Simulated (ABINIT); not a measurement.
## TaC in ABINIT: convergence with tolvrs

TaC:

```
Ta C
1.0
     0.00000    2.22300    2.22300
     2.22300    0.00000    2.22300
     2.22300    2.22300    0.00000
Ta C
1 1
Direct
  0.00000 0.00000 0.00000
  0.50000 0.50000 0.50000
```

```yaml
Program: ABINIT 10.8.3 (patched build)
Task: single point
Functional: r2SCAN
Potentials_or_basis: JTH PAW PBE v2.0
Cutoff: 626 eV
k_mesh: 10 × 10 × 10
Occupations: cold (ABINIT), width 0.1 eV
Spin: no spin polarisation
```

These are the settings of the first run; the series varies tolvrs, with any setting tied to it.

Hardware: 1 thread of Arm Neoverse V1, with other jobs on the host.

Question: The values tried are 0.01, 0.001, 0.0001, 1e-05, 1e-06, 1e-08, 1e-10, 1e-13, loosest first. From which on does the pressure stay within 0.1 GPa of the tightest run that finished?

Answer: From 1e-06 on.

| tolvrs | energy less the tightest run (meV/atom) | pressure (GPa) | SCF cycles | CPU time (s) | peak memory (GiB) |
| --- | --- | --- | --- | --- | --- |
| 0.01 | 0.09 | 6.83 | 6 | 41 | 0.12 |
| 0.001 | 0.00 | 5.35 | 8 | 52 | 0.12 |
| 0.0001 | 0.00 | 5.35 | 8 | 52 | 0.12 |
| 1e-05 | 0.00 | 5.01 | 9 | 57 | 0.12 |
| 1e-06 | 0.00 | 4.92 | 10 | 63 | 0.12 |
| 1e-08 | 0.00 | 4.91 | 12 | 73 | 0.12 |
| 1e-10 | 0.00 | 4.91 | 14 | 83 | 0.12 |
| 1e-13 | 0.00 | 4.91 | 18 | 100 | 0.12 |

Against the tightest run, the energy stays within 1 meV/atom from 0.01 on. The tightest run that finished is the yardstick and may itself not be fully converged.

Caveat, for the tightest run too: the PAW data sets were made with another functional, which shifts forces and pressure a little. The run has no spin-orbit coupling, so splittings on Ta are missing.
